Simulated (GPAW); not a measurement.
# Pb (Fm-3m) in GPAW: notebook, part 2 of 2

GPAW 26.7.0. Earlier steps stand in the parts before.

### 3 Band structure, PBE

run.py reads:

```python
from ase.dft.bandgap import bandgap
from ase.io import read, write
from ase.units import GPa
from gpaw import GPAW, PW, setup_paths

setup_paths.insert(0, '.')

atoms = read('Pb.xyz')

calc = GPAW(mode=PW(600),
            xc='PBE',
            kpts={'size': (9, 9, 9), 'gamma': True},
            occupations={'name': 'fermi-dirac', 'width': 0.05},
            setups={'Pb': 'jth'},
            nbands=-7,
            convergence={'density': 1e-05, 'energy': 1e-05},
            maxiter=150,
            txt='gpaw.txt')
atoms.calc = calc
energy = atoms.get_potential_energy()
forces = atoms.get_forces()
stress = atoms.get_stress()
calc.write('gs.gpw')
write('result.traj', atoms)
print(f'Energy: {energy:.6f} eV')
print('Forces (eV/A):')
print(forces.round(4))
print('Stress (GPa):', (stress / GPa).round(3))
print('Fermi level:', round(calc.get_fermi_level(), 4), 'eV')
print(f'Gap: {bandgap(calc)[0]:.4f} eV, direct: {bandgap(calc, direct=True)[0]:.4f} eV')

path = atoms.cell.bandpath('GXWKGLUWLK,UX', npoints=100, eps=1e-4)
bs_calc = calc.fixed_density(kpts=path, symmetry='off', nbands=-16,
                             convergence={'bands': 'CBM+6.0', 'eigenstates': 1e-6}, txt='bands.txt')
bs = bs_calc.band_structure()
bs.write('bs.json')
print(f'Gap on the path: {bandgap(bs_calc)[0]:.4f} eV')
```

Pb.xyz reads:

```xyz
1
Lattice="0.0000000000 2.4750200000 2.4750200000 2.4750200000 0.0000000000 2.4750200000 2.4750200000 2.4750200000 0.0000000000" Properties=species:S:1:pos:R:3 pbc="T T T"
Pb     0.0000000000      0.0000000000      0.0000000000
```

Potentials or basis: JTH PAW 2.0, PBE, pw.

Started as:

```console
> OMP_NUM_THREADS=1 python run.py
```

gpaw.txt:

```text
__  _  _
 | _ |_)|_||  |
 |__||  | ||/\| - 26.7.0

Input parameters:
  mode=PW(ecut=600.0),
  convergence={'density': 1e-05, 'energy': 1e-05},
  kpts=MonkhorstPack(size=(9, 9, 9), gamma=True),
  maxiter=150,
  nbands=-7,
  occupations=Occupations(name='fermi-dirac', width=0.05),
  setups={'Pb': 'jth'},
  xc=XC(name='PBE')

Diagonalizing LCAO Hamiltonian
Converting LCAO to pw mode

       Pb

Atoms  # Å, Bohr magnetons
|   | symbol |        x |        y |        z |    initial magnetic moments |
|---|--------|----------|----------|----------|-----------------------------|
| 0 |     Pb | 0.000000 | 0.000000 | 0.000000 | ( 0.0000,  0.0000,  0.0000) |

Unit cell  # Å
| periodic |        x |        y |        z |  lengths |    angles |
|----------|----------|----------|----------|----------|-----------|
|      yes | 0.000000 | 2.475020 | 2.475020 | 3.500207 | 60.000000 |
|      yes | 2.475020 | 0.000000 | 2.475020 | 3.500207 | 60.000000 |
|      yes | 2.475020 | 2.475020 | 0.000000 | 3.500207 | 60.000000 |

Number of symmetries: 48
Symmetry operations  # r_c * U_cc + t_c -> r_c
|    | kind |            matrix            |
|----|------|------------------------------|
|  0 |  σ   |  1, 0, 0,  1, 0,-1,  1,-1, 0 |
|  1 |  C2  |  1, 0, 0,  1,-1, 0,  1, 0,-1 |
|  2 |  E   |  1, 0, 0,  0, 1, 0,  0, 0, 1 |
|  3 |  σ   |  1, 0, 0,  0, 0, 1,  0, 1, 0 |
|  4 |  C4  |  1, 0,-1,  1, 0, 0,  1,-1, 0 |
|  5 |  S6  |  1, 0,-1,  1,-1, 0,  1, 0, 0 |
|  6 |  σ   |  1, 0,-1,  0, 1,-1,  0, 0,-1 |
|  7 |  C3  |  1, 0,-1,  0, 0,-1,  0, 1,-1 |
|  8 |  S6  |  1,-1, 0,  1, 0, 0,  1, 0,-1 |
|  9 |  C4  |  1,-1, 0,  1, 0,-1,  1, 0, 0 |
| 10 |  C3  |  1,-1, 0,  0,-1, 1,  0,-1, 0 |
| 11 |  σ   |  1,-1, 0,  0,-1, 0,  0,-1, 1 |
| 12 |  σ   |  0, 1, 0,  1, 0, 0,  0, 0, 1 |
| 13 |  C4  |  0, 1, 0,  0, 1,-1, -1, 1, 0 |
| 14 |  C3  |  0, 1, 0,  0, 0, 1,  1, 0, 0 |
| 15 |  S6  |  0, 1, 0, -1, 1, 0,  0, 1,-1 |
| 16 |  C2  |  0, 1,-1,  1, 0,-1,  0, 0,-1 |
| 17 |  σ   |  0, 1,-1,  0, 1, 0, -1, 1, 0 |
| 18 |  S4  |  0, 1,-1,  0, 0,-1,  1, 0,-1 |
| 19 |  C4  |  0, 1,-1, -1, 1, 0,  0, 1, 0 |
| 20 |  C3  |  0, 0, 1,  1, 0, 0,  0, 1, 0 |
| 21 |  σ   |  0, 0, 1,  0, 1, 0,  1, 0, 0 |
| 22 |  S6  |  0, 0, 1,  0,-1, 1, -1, 0, 1 |
| 23 |  C4  |  0, 0, 1, -1, 0, 1,  0,-1, 1 |
| 24 |  S4  |  0, 0,-1,  1, 0,-1,  0, 1,-1 |
| 25 |  C3  |  0, 0,-1,  0, 1,-1,  1, 0,-1 |
| 26 |  C2  |  0, 0,-1,  0,-1, 0, -1, 0, 0 |
| 27 |  S6  |  0, 0,-1, -1, 0, 0,  0,-1, 0 |
| 28 |  S4  |  0,-1, 1,  1,-1, 0,  0,-1, 0 |
| 29 |  C4  |  0,-1, 1,  0, 0, 1, -1, 0, 1 |
| 30 |  C2  |  0,-1, 1,  0,-1, 0,  1,-1, 0 |
| 31 |  σ   |  0,-1, 1, -1, 0, 1,  0, 0, 1 |
| 32 |  C3  |  0,-1, 0,  1,-1, 0,  0,-1, 1 |
| 33 |  S6  |  0,-1, 0,  0, 0,-1, -1, 0, 0 |
| 34 |  S4  |  0,-1, 0,  0,-1, 1,  1,-1, 0 |
[... 80 lines left out ...]
    |    p |        |      61.226 |    1.171 |
    |   5d | 10.000 |     -21.177 |    1.271 |
    |    d |        |      25.851 |    1.271 |

    Using partial waves for Pb as LCAO basis

Reference energy: -568225.658274  # eV

eigensolver:
  PPCG
  Converge bands: occupied
  niter=2

density mixing:
  MSR1-Mixer
  Pratt-step length: 0.05
  Maximum mixing coefficient: 0.75
  Old densities: 10
  SVD Regularization: 0.005
  Good broyden scale: 1.0
  Trust region scale: 1.0
  Backstep threshold: 4.0
  History deletion threshold: 6.0
  Fourier metric: weight=20.0, sigma=0.015

occupation numbers:
  Fermi-Dirac:
    width: 0.0500  # eV

poisson solver:
  ecut: 4800.0  # eV

xc functional:
  name: PBE with 2 nearest neighbor stencil

convergence criteria:
- Maximum integral of absolute [dens]ity change: 1e-05 electrons / valence electron
- Maximum [total energy] change in last 3 cyles: 1e-05 eV / valence electron
- Maximum integral of absolute [eigenst]ate change: 4e-08 eV^2 / valence electron
maximum number of iterations: 150

SCF iterations
|iter     | |      energy | eigst |  dens |
|---------|-|-------------|-------|-------|
|iter:   1| |   -3.201111 | -0.78 |       |
|iter:   2| |   -3.200282 | -2.52 | -1.79 |
|iter:   3| |   -3.184072 | -2.44 | -1.82 |
|iter:   4| |   -3.183784 | -3.86 | -2.40 |
|iter:   5| |   -3.183758 | -4.73 | -2.85 |
|iter:   6| |   -3.183758c| -6.51 | -4.11 |
|iter:   7| |   -3.183758c| -7.63c| -4.49 |
|iter:   8| |   -3.183758c| -8.37c| -5.75c|

Converged in 8 steps
Energy contributions relative to reference atoms: (reference = -568225.658274)

Energy contributions:
  Kinetic:           5.895731
  Coulomb:          -5.354230
  Zero:             -0.023984
  External:          0.000000
  Xc:               -3.699714
  Entropy:          -0.003121
  Spinorbit:         0.000000
  ----------------------------
  Free energy:      -3.185319
  Extrapolated:     -3.183758

dipole moment: (-18.555504, -18.555504, -18.555504)  # |e|*Ang

Fermi level: 6.793
Eigenvalues  # (at kpt = [0.000, 0.000, 0.000])
| band index |      eig [eV] | occ [0-2] |
|------------|---------------|-----------|
|          0 |       -10.146 |     2.000 |
|          1 |       -10.146 |     2.000 |
|          2 |       -10.146 |     2.000 |
|          3 |       -10.006 |     2.000 |
|          4 |       -10.006 |     2.000 |
|          5 |        -4.828 |     2.000 |
|          6 |        14.334 |     0.000 |
|          7 |        14.334 |     0.000 |
|          8 |        14.334 |     0.000 |
|          9 |        16.739 |     0.000 |
|         10 |        18.252 |     0.000 |
|         11 |        19.454 |     0.000 |
|         12 |        19.454 |     0.000 |
|         13 |        19.454 |     0.000 |

No gap
No difference between direct/indirect transitions

Forces  # eV/Ang
|       x |       y |       z |
|---------|---------|---------|
| 0.00000 | 0.00000 | 0.00000 |  # Pb   0

Stress tensor  # eV/Ang^3
|         x |         y |         z |
|-----------|-----------|-----------|
| -0.014536 |  0.000000 | -0.000000 |
|  0.000000 | -0.014536 |  0.000000 |
| -0.000000 |  0.000000 | -0.014536 |

# Writing to gs.gpw (mode='')
```

bands.txt:

```text
Diagonalizing LCAO Hamiltonian
Converting LCAO to pw mode
convergence criteria:
- Maximum integral of absolute [eigenst]ate change: 1e-06 eV^2 / valence electron
maximum number of iterations: 150

SCF iterations
|iter     | |      energy | eigst |  dens |
[... 107 lines left out ...]
         [0.3875    , 0.3875    , 0.725     ],
         [0.375     , 0.375     , 0.75      ],
         [0.625     , 0.25      , 0.625     ],
         [0.60416667, 0.20833333, 0.60416667],
         [0.58333333, 0.16666667, 0.58333333],
         [0.5625    , 0.125     , 0.5625    ],
         [0.54166667, 0.08333333, 0.54166667],
         [0.52083333, 0.04166667, 0.52083333],
         [0.5       , 0.        , 0.5       ]])),
  maxiter=150,
  nbands=-16,
  occupations=Occupations(name='fermi-dirac', width=0.05),
  setups={'Pb': 'jth'},
  symmetry=Symmetry(point_group=False, time_reversal=False),
  xc=XC(name='PBE')
```

What came out:

| Item | Value |
| --- | --- |
| Free energy | -3.1853 eV |
| Pressure | 2.3 GPa |
| Band gap along the path | none (metal or under the smearing width) |

Levels at the corners of the path, in eV from the Fermi level:
| point | band 4 | band 5 | band 6 | band 7 | band 8 | band 9 | band 10 |
| --- | --- | --- | --- | --- | --- | --- | --- |
| Γ | -16.80 | -16.80 | -11.62 | 7.54 | 7.54 | 7.54 | 9.95 |
| X | -16.63 | -16.63 | -6.58 | -3.14 | 2.18 | 2.18 | 5.55 |
| W | -16.75 | -16.63 | -6.48 | -1.23 | -1.23 | 0.41 | 11.00 |
| K | -16.73 | -16.67 | -6.67 | -2.15 | -1.08 | 3.11 | 6.64 |
| Γ | -16.80 | -16.80 | -11.62 | 7.54 | 7.54 | 7.54 | 9.95 |
| L | -16.66 | -16.66 | -7.99 | -4.07 | 5.71 | 5.71 | 9.41 |
| U | -16.73 | -16.67 | -6.67 | -2.15 | -1.08 | 3.11 | 6.64 |
| W | -16.75 | -16.63 | -6.48 | -1.23 | -1.23 | 0.41 | 11.00 |
| L | -16.66 | -16.66 | -7.99 | -4.07 | 5.71 | 5.71 | 9.41 |
| K | -16.73 | -16.67 | -6.67 | -2.15 | -1.08 | 3.11 | 6.64 |
| U | -16.73 | -16.67 | -6.67 | -2.15 | -1.08 | 3.11 | 6.64 |
| X | -16.63 | -16.63 | -6.58 | -3.14 | 2.18 | 2.18 | 5.55 |

Caveat: the program truncates these outside data sets; spin-orbit coupling is left out, which moves the levels of the heavy elements.

### 4 Equation of state, OLYP

run.py reads:

```python
from ase.eos import EquationOfState
from ase.io import Trajectory
from ase.spacegroup import crystal
from ase.units import GPa
from gpaw import GPAW, PW, setup_paths

setup_paths.insert(0, '.')

# Pb 4a
atoms = crystal(['Pb'],
                basis=[[0.0, 0.0, 0.0]],
                spacegroup=225, setting=1,  # Fm-3m
                cellpar=[4.95004, 4.95004, 4.95004, 90.0, 90.0, 90.0],
                primitive_cell=True)

traj = Trajectory('eos.traj', 'w')
volumes, energies = [], []
for x in [0.94, 0.96, 0.98, 1.0, 1.02, 1.04, 1.06]:
    a = atoms.copy()
    a.set_cell(atoms.cell * x**(1 / 3), scale_atoms=True)
    calc = GPAW(mode=PW(600),
                xc='GGA_X_OPTX+GGA_C_LYP',
                kpts={'size': (9, 9, 9), 'gamma': True},
                occupations={'name': 'fermi-dirac', 'width': 0.05},
                nbands=14,
                convergence={'density': 1e-05, 'energy': 1e-05},
                eigensolver='davidson',
                maxiter=150,
                txt=f'eos-{x:.2f}.txt')
    a.calc = calc
    energies.append(a.get_potential_energy(force_consistent=True))
    volumes.append(a.get_volume())
    p = -a.get_stress()[:3].mean() / GPa
    calc.write(f'eos-{x:.2f}.gpw')
    traj.write(a)
    print(f'{x:.2f} {volumes[-1]:10.4f} A^3 {energies[-1]:14.6f} eV {p:9.3f} GPa', flush=True)

v0, e0, B = EquationOfState(volumes, energies, eos='birchmurnaghan').fit()
print(f'V0 = {v0:.4f} A^3, E0 = {e0:.6f} eV, B0 = {B / GPa:.2f} GPa')
```

Potentials or basis: PAW data sets generated in the run's folder for this functional, pw.

Started as:

```console
> gpaw-setup -f GGA_X_OPTX+GGA_C_LYP Pb
> OMP_NUM_THREADS=1 python run.py
```

The run converged. Its results:

```yaml
Equilibrium_volume: "32.36 Å³/atom (rough: see the caveat)"
Bulk_modulus: 34 GPa (rough)
```

Energy against volume, from the lowest point:
| volume (Å³/atom) | energy (meV/atom) |
| --- | --- |
| 28.503 | 64.19 |
| 29.110 | 43.52 |
| 29.716 | 27.47 |
| 30.323 | 15.52 |
| 30.929 | 7.22 |
| 31.535 | 2.28 |
| 32.142 | 0.00 |

Caveat: the minimum lies near or beyond the end of the volumes run. Spin-orbit coupling is left out, which matters for the levels of Pb.

### 5 How close it comes

Step 2. The cell as given is a measured one (30.32 Å³/atom); BLYP+D4 puts the equilibrium volume +3.6 % from it, thermal expansion not counted.
